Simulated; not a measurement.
The system is Nb2O5.

```
Nb O
1.0
     3.09110   -2.62631    0.00000
     3.09110    2.62631    0.00000
    -2.80016    0.00000    5.13074
Nb O
2 5
Cartesian
  0.3465 0.2069 1.5139
  3.0355 0.2069 3.6169
  2.5758 1.1251 1.8149
  4.9876 0.3203 0.1850
  -1.6056 0.3203 4.9458
  0.8062 1.1251 3.3158
  1.6910 -1.1406 2.5654
```

The cell comes from a database or a generator and needn't be the stable form of this composition.

| Property | Result |
| --- | --- |
| Program | unnamed code |
| Task | relaxation of cell and atoms |
| Functional | PBEsol |
| Dispersion | D4 |
| Potentials or basis | built-in PAW |
| Cutoff | 420 eV (not typed: the program's choice for these potentials) |
| k mesh | 7 × 7 × 5 |
| Occupations | fermi-dirac, width 0.05 eV |
| Spin | no spin polarisation |

At the start: volume 11.90 Å³/atom.

Problem. Where does the relaxation end?

Solution. It ends after 15 steps and the volume is 10.79 Å³/atom (-9.3 %); space group C2 (No. 5, to 0.05 Å).

The path:
| step | energy change (eV) | largest force (eV/Å) | volume (Å³) |
| --- | --- | --- | --- |
| 1 | 0.0000 | 0.9229 | 83.30 |
| 2 | -0.2339 | 0.3536 | 76.46 |
| 3 | -0.2493 | 0.2919 | 77.41 |
| 4 | -0.2565 | 0.1347 | 77.24 |
| 5 | -0.2650 | 0.1512 | 76.25 |
| 6 | -0.2692 | 0.0381 | 76.26 |
| 7 | -0.2710 | 0.0145 | 76.07 |
| 8 | -0.2709 | 0.0033 | 76.09 |
| 9 | -0.2501 | 0.0033 | 76.09 |
| 10 | -0.2540 | 0.0152 | 75.46 |
| 11 | -0.2535 | 0.0079 | 75.60 |
| 12 | -0.2512 | 0.0078 | 75.60 |
| 13 | -0.2514 | 0.0069 | 75.56 |
| 14 | -0.2514 | 0.0028 | 75.56 |
| 15 | -0.2512 | 0.0028 | 75.56 |

Final structure:
```xyz
7
Lattice="2.9474 -2.5188 0.0198 2.9474 2.5188 0.0198 -2.6372 0.0000 5.0710" Properties=species:S:1:pos:R:3 pbc="T T T"
Nb    0.3604    0.2211    1.4855
Nb    2.8972    0.2211    3.6250
O     2.4495    1.0416    1.7809
O     4.7339    0.3445    0.2509
O    -1.4763    0.3445    4.8597
O     0.8081    1.0416    3.3296
O     1.6288   -1.1387    2.5553
```

Caveat: the plane-wave basis is chosen anew once the cell has moved, so the energies of steps on either side of that aren't comparable; the pressure holds a Pulay correction of +0.8 GPa for the finite cutoff; the PAW data sets come from PBE, with cores solved anew for the run's functional, which leaves a small shift of forces and pressure.

The PBEsol+D4 cell relaxation behind this (7 atoms in its input) took 73 s of wall time on 4 threads of Arm Neoverse V2, with a peak memory of 0.38 GiB. Command: `dft run input.yaml --threads 4 --pin off --max-ram 11264MiB --backend cpu --events-out ev --progress --plain --runs-dir out`. The host was shared with other jobs. The program was a development build.
